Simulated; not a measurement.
# SiC (Moissanite 3C): single point with PBE

**Measured values to compare with.**

From “Insight into the structural, elastic and electronic properties of a new orthorhombic 6O-SiC polytype”, 2020, pmc:7200658, for a bulk crystal of SiC: band gap 2.4 eV (indirect).

Crystal: SiC (Moissanite 3C).

```
CELL_PARAMETERS angstrom
0.00000 2.17900 2.17900
2.17900 0.00000 2.17900
2.17900 2.17900 0.00000
ATOMIC_POSITIONS crystal
Si 0.00000 0.00000 0.00000
C 0.75000 0.75000 0.75000
```

```yaml
Program: an electronic-structure code
Task: single point
Functional: PBE
Potentials_or_basis: all-electron LAPW, scalar-relativistic
Cutoff: 349 eV (chosen from the basis error)
Basis_error_allowed: 0.001 eV/atom
k_mesh: 10 × 10 × 10
Occupations: gaussian, width 0.021 eV
Spin: no spin polarisation
```

```json
{"Pressure": "3.3 GPa", "Band gap on the k mesh": "1.36 eV, indirect (least direct gap 4.55 eV)"}
```

Levels at points of the mesh, in eV from the valence-band top:
```
             k point  band 7  band 8  band 9  band 10  band 11  band 12
  (0.00, 0.00, 0.00)    0.00    0.00    0.00     6.22     7.30     7.30
 (0.00, 0.00, -0.50)   -8.54   -1.05   -1.05     5.43     7.22     7.22
(0.00, -0.50, -0.50)   -7.80   -3.19   -3.19     1.36     4.32    14.02
```

It took 11 s on 1 thread of Intel(R) Xeon(R) Processor @ 2.50GHz (Skylake/Cascade Lake) (shared host), peak memory 0.27 GiB.

Against the measured gap of SiC, 2.4 eV (indirect; quoted in “Insight into the structural, elastic and electronic properties of a new orthorhombic 6O-SiC polytype”, 2020, pmc:7200658), the calculated 1.36 eV is off by -1.04 eV. The value is that of PBE on a finite k mesh, which can miss the band edges, without temperature or zero-point motion. Semilocal functionals fall short of measured gaps as a rule.
